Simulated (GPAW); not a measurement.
Crystal: Ag.

```
Ag
1.0
     0.00000    2.04275    2.04275
     2.04275    0.00000    2.04275
     2.04275    2.04275    0.00000
Ag
1
Cartesian
  0.0000 0.0000 0.0000
```

* Program: GPAW 26.7.0
* Task: relaxation of cell and atoms
* Functional: revPBE
* Dispersion: D3(BJ)
* Potentials or basis: the program's PAW data sets (release 1.2.1) made for this functional
* Cutoff: 600 eV
* Basis: pw
* k mesh: 11 × 11 × 11
* Occupations: fermi-dirac, width 0.05 eV
* Spin: no spin polarisation

At the start: pressure -3.7 GPa; volume 17.05 Å³/atom.

Q: How do energy, volume and symmetry change on relaxing?

A: Over 3 steps the energy falls by 7.1 meV/atom and the volume is 16.46 Å³/atom (-3.5 %); space group Fm-3m (No. 225, to 0.05 Å).

The path:
| step | energy change (eV) | largest force (eV/Å) | pressure (GPa) | volume (Å³) |
| --- | --- | --- | --- | --- |
| 1 | 0.0000 | 0.0000 | -3.65 | 17.05 |
| 2 | -0.0051 | 0.0000 | -1.97 | 16.77 |
| 3 | -0.0071 | 0.0000 | 0.15 | 16.46 |

Final structure:
```cif
data_structure
_symmetry_space_group_name_H-M 'P 1'
_symmetry_Int_Tables_number 1
_cell_length_a 2.8550
_cell_length_b 2.8550
_cell_length_c 2.8550
_cell_angle_alpha 60.000
_cell_angle_beta 60.000
_cell_angle_gamma 60.000
_cell_volume 16.46
loop_
_atom_site_label
_atom_site_type_symbol
_atom_site_fract_x
_atom_site_fract_y
_atom_site_fract_z
_atom_site_occupancy
Ag1 Ag 0.00000 0.00000 0.00000 1
```

Caveat: the real-space grid changes only in steps as the cell moves; pairwise dispersion overbinds metals, which lowers pressure and volume.

Time and hardware: the revPBE+D3(BJ) cell relaxation behind this took 42 s (wall time) on one thread of Arm Neoverse V1. The host was shared, so the time is rough.
